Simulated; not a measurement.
WO3:

```
CELL_PARAMETERS angstrom
5.30310 0.00000 0.00000
0.00000 5.30310 0.00000
0.00000 0.00000 3.93480
ATOMIC_POSITIONS crystal
W 0.00000 0.50000 0.06640
W 0.50000 0.00000 0.93360
O 0.00000 0.50000 0.50600
O 0.50000 0.00000 0.49400
O 0.25000 0.25000 0.00000
O 0.75000 0.25000 0.00000
O 0.75000 0.75000 0.00000
O 0.25000 0.75000 0.00000
```

| Item | Value |
| --- | --- |
| Program | unnamed code |
| Task | relaxation of cell and atoms |
| Functional | RPBE |
| Dispersion | D3(BJ) |
| Potentials or basis | built-in PAW |
| Cutoff | 420 eV (not typed: the program's choice for these potentials) |
| k mesh | 5 × 5 × 7 |
| Occupations | fermi-dirac, width 0.05 eV |
| Spin | no spin polarisation |

At the start: volume 13.83 Å³/atom.

Question: Where does the relaxation end?

Answer: It ends after 14 steps and the volume is 14.10 Å³/atom (+1.9 %); space group P4/nmm (No. 129, to 0.05 Å).

The path:
```tsv
step	energy change (eV)	largest force (eV/Å)	volume (Å³)
1	0.0000	0.6770	110.66
2	-0.7759	0.0526	115.04
3	-0.7875	2.4929	112.95
4	-0.8056	0.1689	114.12
5	-0.8152	0.1356	113.79
6	-0.8216	0.1473	113.51
7	-0.8311	0.0309	112.73
8	-0.8310	0.0268	112.78
9	-0.8310	0.0181	112.78
10	-0.8310	0.0013	112.78
11	-0.8412	0.0018	112.78
12	-0.8411	0.0178	112.79
13	-0.8412	0.0014	112.79
14	-0.8412	0.0013	112.79
```

Final structure:
```
W O
1.0
     5.29413    0.00000    0.00000
     0.00000    5.29413    0.00000
     0.00000    0.00000    4.02427
W O
2 6
Direct
  0.00000 0.50000 0.07606
  0.50000 0.00000 0.92394
  0.00000 0.50000 0.50876
  0.50000 0.00000 0.49124
  0.25000 0.25000 0.00000
  0.75000 0.25000 0.00000
  0.75000 0.75000 0.00000
  0.25000 0.75000 0.00000
```

Caveat: the plane-wave basis is chosen anew once the cell has moved, so the energies of steps on either side of that aren't comparable; the pressure holds a Pulay correction of +0.6 GPa for the finite cutoff; the PAW data sets come from PBE, with cores solved anew for the run's functional, which leaves a small shift of forces and pressure.

Time and hardware: the RPBE+D3(BJ) cell relaxation behind this (8 atoms in its input) needed 26 s of wall time on 4 threads of Arm Neoverse V2, with a peak memory of 0.47 GiB. The command was `dft run input.yaml --threads 4 --pin off --max-ram 11264MiB --backend cpu --events-out ev --progress --plain --runs-dir out`. The host was shared with other jobs. The program was a development build.
